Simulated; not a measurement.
# How far is PAW off for Zr₂Cu?

```
CELL_PARAMETERS angstrom
-1.61020 1.61020 5.59160
1.61020 -1.61020 5.59160
1.61020 1.61020 -5.59160
ATOMIC_POSITIONS crystal
Zr 0.34000 0.34000 0.00000
Zr 0.66000 0.66000 0.00000
Cu 0.00000 0.00000 0.00000
```

Atoms are numbered in the order listed.

The conventional cell has a = 3.220 Å, b = 3.220 Å, c = 11.183 Å, α = 90.00°, β = 90.00°, γ = 90.00°. Zr (atom 1) has 4 Cu at 2.90 Å and 8 Zr at 3.04 to 3.22 Å as nearest neighbours. Around Cu (atom 3) lie 8 Zr at 2.90 Å and 4 Cu at 3.22 Å.

The cell comes from COD entry 1524981, which wasn't checked; take it as a given geometry.

Spin polarisation is left out, and whether a magnetic state lies lower isn't shown here.

All numbers are computed: DFT, PBE, PAW with the program's default frozen-core files, scalar-relativistic; DFT, PBE, all-electron LAPW, scalar-relativistic.

For PAW: a Γ-centred 14×14×14 k mesh, Fermi–Dirac smearing of 0.05 eV, cutoff 420 eV, no spin polarisation. LAPW targets a basis error of 1 meV/atom. The runs share mesh, smearing and spin set-up. Plane-wave (PAW) pressures include the program's estimate of the Pulay term.

Stress and pressure are positive in compression.

Levels count from the Fermi level.

PAW results:

```
                      quantity     PAW
                pressure (GPa)    1.85
               stress xx (GPa)    1.72
               stress zz (GPa)    2.12
        force on Zr1, z (eV/Å)   1.012
highest filled level at P (eV)  -1.892
  lowest empty level at P (eV)   0.488
highest filled level at N (eV)  -0.776
  lowest empty level at N (eV)   0.652
highest filled level at Γ (eV)  -0.497
  lowest empty level at Γ (eV)   0.462
```

(1) What does LAPW (all electrons) give for the same quantities?

Results:

(1) 
```csv
quantity,LAPW
pressure (GPa),1.87
stress xx (GPa),1.73
stress zz (GPa),2.13
"force on Zr1, z (eV/Å)",1.014
highest filled level at P (eV),-1.892
lowest empty level at P (eV),0.487
highest filled level at N (eV),-0.776
lowest empty level at N (eV),0.652
highest filled level at Γ (eV),-0.498
lowest empty level at Γ (eV),0.463
```

Cost: of two timed runs behind this (inputs of 3 atoms), the shorter needed 54 s of wall time and the longer 3.5 min, on one thread (processor not recorded). Launch command: `dft run input.yaml --threads 1 --pin off --max-ram 3072MiB --backend cpu --events-out ev --progress --plain --runs-dir out`. The program was a development build.
